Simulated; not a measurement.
## TiAu (Pmma) under compression and expansion

```
Ti Au
1.0
     4.61507    0.00000    0.00000
     0.00000    2.95519    0.00000
     0.00000    0.00000    4.94751
Ti Au
2 2
Direct
  0.25000 0.00000 0.82019
  0.75000 0.00000 0.17981
  0.25000 0.50000 0.32411
  0.75000 0.50000 0.67589
```

The reference geometry is a structure from the Materials Project; nothing is relaxed.

The runs share PBE, 6×10×6 k mesh, Fermi–Dirac smearing of 0.03 eV. PAW means the program on its default frozen-core files; LAPW is all-electron LAPW. Site moments are integrated in spheres about the atoms, whose radii differ between the methods. Start moments of the first PAW run (μB): Ti1 1, Ti2 1.

The cell shown is scaled evenly to other volumes, and every spin-polarised run starts from the same moments.

The search for lower states is left at its default.

Problem. Over V/V₀ from 0.72 to 1.18, do the moments collapse, and if so where?

Solution. The moments survive down to the smallest volume, V/V₀ = 0.72 at 106 GPa, where the largest is 0.25 μB. Between V/V₀ = 0.85 and 0.8 the largest moment drops from 0.46 to 0.32 μB.
| V/V₀ | Å³/atom | M PAW (μB/cell) | M LAPW (μB/cell) | largest site moment, PAW (μB) | P PAW (GPa) | P LAPW (GPa) | F − F(unpolarised), PAW (meV/atom) |
| --- | --- | --- | --- | --- | --- | --- | --- |
| 0.72 | 12.15 | 0.68 | 0.68 | 0.25 | 105.9 | 105.8 | -3 |
| 0.8 | 13.50 | 0.84 | – | 0.32 | 57.0 | – | -8 |
| 0.85 | 14.34 | 1.21 | – | 0.46 | 36.7 | – | -10 |
| 0.9 | 15.18 | 1.51 | – | 0.59 | 21.8 | – | -15 |
| 0.95 | 16.03 | 1.65 | – | 0.65 | 10.4 | – | -21 |
| 1 | 16.87 | 1.81 | 1.81 | 0.72 | 1.9 | 1.9 | -27 |
| 1.05 | 17.71 | 1.90 | – | 0.76 | -4.6 | – | -33 |
| 1.1 | 18.56 | 2.01 | 2.01 | 0.81 | -9.4 | -9.4 | -39 |
| 1.18 | 19.91 | 2.33 | 2.33 | 0.94 | -14.3 | -14.3 | -50 |

Problem. How fast does the largest site moment change with volume about V₀?

Solution. d ln m/d ln V ≈ ln(0.763/0.653)/ln(1.05/0.95) = 1.56. A value over one marks an itinerant moment that hangs on the bandwidth.

Problem. Fit a third-order Birch–Murnaghan equation to the PAW pressures of the magnetic runs between 0.85 and 1.11 V₀. What are the zero-pressure volume and bulk modulus, and what do the unpolarised runs give?

Solution. V = 17.10 Å³/atom (1.013 V₀), B = 139 GPa, B′ = 4.6, with a worst miss of 0.09 GPa. The unpolarised pressures, 36.1, 20.8, 9.3, 0.7, -5.8, -10.6 GPa at V/V₀ = 0.85, 0.9, 0.95, 1, 1.05, 1.1, give 16.95 Å³/atom and 145 GPa, so the moments change the volume by +0.9 %. Cell shape and inner coordinates are held, so these aren't the relaxed crystal's values unless symmetry fixes them.

 Spin–orbit coupling is left out although heavy atoms are present. The magnetic state is the one that this cell and start allow. It needn't be the compound's measured order, which may need a larger cell or be absent.

Cost: 22 timed runs behind this (inputs of 4 atoms) needed 3.9 s to 2.9 min of wall time each (median 18 s), on 2 threads of Arm Neoverse V2. Launch command: `dft run input.yaml --threads 2 --pin off --max-ram 6144MiB --backend cpu --events-out ev --progress --plain --runs-dir out`. The hosts were shared with other jobs. The program was a development build.
